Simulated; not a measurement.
Crystal: LaGeI.

```
CELL_PARAMETERS angstrom
4.40555 0.00000 0.00000
-2.20278 3.81532 0.00000
0.00000 0.00000 11.92074
ATOMIC_POSITIONS crystal
La 0.00000 0.00000 0.82798
La 0.00000 0.00000 0.17202
I 0.33333 0.66667 0.34964
I 0.66667 0.33333 0.65036
Ge 0.66667 0.33333 0.00923
Ge 0.33333 0.66667 0.99077
```

The cell comes from a database or a generator and needn't be the stable form of this composition.

```yaml
Program: an electronic-structure code
Task: single point
Functional: PBE
Potentials_or_basis: built-in PAW
Cutoff: "420 eV (not typed: the program's choice for these potentials)"
k_mesh: 7 × 7 × 3
Occupations: fermi-dirac, width 0.05 eV
Spin: no spin polarisation
```

On this cell: pressure 0.5 GPa; largest force 0.081 eV/Å; band gap on the k mesh none (metal or under the smearing width).

The same run follows on a disturbed copy (atoms moved at random, drawn with an rms of 0.05 Å):

```
La I Ge
1.0
     4.40555    0.00000    0.00000
    -2.20278    3.81532    0.00000
     0.00000    0.00000   11.92074
La I Ge
2 2 2
Direct
  0.99773 0.99247 0.82679
  0.99426 0.99135 0.17169
  0.34112 0.67531 0.35285
  0.67102 0.33184 0.64853
  0.66042 0.31995 0.00683
  0.34380 0.67832 0.98898
```

Problem. What changes?

Solution. The energy (extrapolated to zero smearing) moves by +6.9 meV/atom; pressure 0.3 GPa; largest force 0.601 eV/Å; band gap on the k mesh none (metal or under the smearing width).

Forces in eV/Å, atoms in the order of the input:
```
La   0.037  0.106 -0.123
La   0.065  0.104  0.081
I   -0.036 -0.105 -0.245
I   -0.022 -0.019  0.121
Ge   0.045  0.508  0.146
Ge  -0.090 -0.594  0.020
```

Stress tensor (GPa, compression positive):
```
 0.24 -0.05  0.01
-0.05  0.78 -0.18
 0.01 -0.18 -0.17
```

Of two timed runs behind this (PBE single point; inputs of 6 atoms), the shorter needed 8.1 s of wall time and the longer 48 s, on 2 threads of AMD EPYC 7B13 (Zen 3). Launch command: `dft run input.yaml --threads 2 --pin off --max-ram 5120MiB --backend cpu --events-out ev --progress --plain --runs-dir out`. The hosts were shared, and the program was a development build.
